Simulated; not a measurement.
BN:

```
N B
1.0
     1.25112    0.72234    3.37293
    -1.25112    0.72234    3.37293
     0.00000   -1.44467    3.37293
N B
1 1
Cartesian
  0.0000 0.0000 6.7517
  0.0000 0.0000 0.0033
```

The cell is a database's computed one.

* Program: an electronic-structure code
* Task: relaxation of cell and atoms
* Functional: HSE06
* Potentials or basis: built-in PAW
* Cutoff: 420 eV (not typed: the program's choice for these potentials)
* k mesh: 6 × 6 × 6
* Occupations: fermi-dirac, width 0.05 eV
* Spin: no spin polarisation

At the start: volume 9.14 Å³/atom.

Q: How do energy, volume and symmetry change on relaxing?

A: It ends after 20 steps and the volume is 10.75 Å³/atom (+17.6 %); space group R3m (No. 160, to 0.05 Å).

Step by step:
```tsv
step	energy change (eV)	largest force (eV/Å)	volume (Å³)
1	0.0000	0.0062	18.29
2	-0.0042	0.0074	18.81
3	-0.0043	0.0055	19.20
4	-0.0096	0.0054	19.20
5	-0.0098	0.0039	19.66
6	-0.0087	0.0043	20.06
7	-0.0129	0.0041	20.06
8	-0.0123	0.0003	20.42
9	-0.0117	0.0009	20.61
10	-0.0138	0.0009	20.61
11	-0.0132	0.0007	20.89
12	-0.0129	0.0004	20.98
13	-0.0143	0.0007	20.98
14	-0.0139	0.0001	21.16
15	-0.0137	0.0001	21.23
16	-0.0144	0.0001	21.23
17	-0.0139	0.0001	21.38
18	-0.0145	0.0002	21.38
19	-0.0142	0.0001	21.51
20	-0.0146	0.0000	21.51
```

Final structure:
```
CELL_PARAMETERS angstrom
1.24767 0.72034 3.98799
-1.24767 0.72034 3.98799
0.00000 -1.44069 3.98799
ATOMIC_POSITIONS crystal
N 0.66713 0.66713 0.66713
B 0.00044 0.00044 0.00044
```

Caveat: the k mesh is coarse (spacing up to 0.49 Å⁻¹), so the values aren't converged, least of all with exact exchange; the volume moved by over 15 %; the plane-wave basis is chosen anew once the cell has moved, so the energies of steps on either side of that aren't comparable; the pressure holds a Pulay correction of +0.4 GPa for the finite cutoff; the PAW data sets come from PBE, with cores solved anew for the run's functional, which leaves a small shift of forces and pressure.

Time and hardware: a run of the HSE06 cell relaxation behind this (2 atoms in its input) took 2.1 min (wall time) on 2 threads of Arm Neoverse V2, with a peak memory of 0.74 GiB. The command was `dft run input.yaml --threads 2 --pin off --max-ram 5632MiB --backend cpu --events-out ev --progress --plain --runs-dir out`. The host was shared, so the time is rough. The program was a development build.
